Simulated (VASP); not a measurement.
CaHg:

```xyz
2
Lattice="3.7547 0.0000 0.0000 0.0000 3.7547 0.0000 0.0000 0.0000 3.7547" Properties=species:S:1:pos:R:3 pbc="T T T"
Ca    0.0000    0.0000    0.0000
Hg    1.8773    1.8773    1.8773
```

The cell comes from a database or a generator and needn't be the stable form of this composition.

Base run:

```yaml
Program: VASP 6.6.1
Functional: PBEsol
Potentials_or_basis: VASP PAW PBE potentials, release 64 (Ca_sv, Hg)
Cutoff: 520 eV
k_mesh: 6 × 6 × 6
Occupations: methfessel-paxton, width 0.1 eV
Spin: no spin polarisation
```

Its results: band gap on the k mesh none (metal or under the smearing width); pressure -0.7 GPa.

The run is repeated on the same cell with these changes: functional from PBEsol to BLYP. What comes out?

Band gap on the k mesh none (metal or under the smearing width); pressure 3.7 GPa.

BLYP binds less tightly than PBEsol, so the same cell stands under more pressure.

Caveats: the PAW data sets were made with another functional, which shifts forces and pressure a little.

Wall time of the runs with 2 atoms in the input: PBEsol single point, 13 s; BLYP single point, 21 s. They ran on one MPI rank of Intel Xeon Platinum 8259CL (Skylake/Cascade Lake). The times give a sense of scale, and aren't a controlled comparison. The hosts were shared, so the times are rough.
